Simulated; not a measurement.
## How TiS stores the work of compression

Method: DFT PBEsol, scalar-relativistic, plane waves, PAW. Run with 420 eV cutoff, 15×15×14 k-mesh, Gaussian smearing of 0.10 eV, no spin polarisation.

Starting point, cell and atoms relaxed:

```
Ti S
1.0
     3.22051    0.00000    0.00000
    -1.61025    2.78904    0.00000
     0.00000    0.00000    3.18547
Ti S
1 1
Direct
  0.66667 0.33333 0.00000
  0.00000 0.00000 0.50000
```

Cell and atoms were relaxed at each target pressure within the start's symmetry (P-6m2), at zero temperature; other phases can be more stable under pressure. H = E + PV with P the target; E is the free energy at the smearing used, whose derivative the pressure is, per atom and counted from zero pressure. The mesh named is that at zero pressure; some other pressures ran on another.

```
P (GPa) V (Å³/atom) E − E0 (meV) H − H0 (meV)
      0       14.306           0.0           0.0
      2       14.130           1.1         177.5
      5       13.879           6.5         439.6
     10       13.512          23.5         866.8
     20       12.894          80.5        1690.1
     40       11.973         250.0        3239.1
```

Task: Thermodynamics gives dH/dP = V along a relaxed path. Integrate V over P by the trapezoid rule and compare with the computed enthalpies.

Result: With 1 eV/Å³ = 160.22 GPa, each step adds the mean volume times ΔP / 160.22:
```
P (GPa)  ∫V dP (meV) H − H0 (meV) difference (meV)
      2        177.5         177.5               0.0
      5        439.7         439.6               0.1
     10        867.1         866.8               0.3
     20       1691.2        1690.1               1.1
     40       3243.3        3239.1               4.2
```

V(P) curves upward, so the trapezoid rule runs high; integrating a smooth curve through the same points puts that excess at about 4.3 meV at 40 GPa, against the 4.2 meV found.

Task: At 40 GPa, how much of the enthalpy change is stored energy and how much is the PV term?

Result: E rises by 250 meV/atom and PV is 40 × 11.973 / 160.22 = 2989 meV/atom, so PV makes 92 % of ΔH. So between rival structures at high pressure a small difference in volume can outweigh the difference in energy: 1 % of this volume is worth 29.9 meV/atom at this pressure.

Task: What bulk modulus do the lowest pressures give, and how is the compression shared among the axes?

Result: From the pressures that the runs reached, -1.96 GPa (14.493 Å³) and 1.97 GPa (14.130 Å³), B = −ΔP/Δln V = 3.93 / 0.0253 = 155 GPa, a mean over that range. The linear compressibilities −Δln(length)/ΔP are 2.47 along a, 2.47 along b, 1.50 along c (in TPa⁻¹). With fixed angles they add up to 1/B: 6.45 against 6.45. Softest: a and b, at 38 % of the volume change per axis.

Cost: 7 of the runs behind this (inputs of 2 atoms) took 31 to 49 s of wall time each (median 32 s), on one thread (processor not recorded). For example: PBEsol cell relaxation, 37 s. The program was a development build.
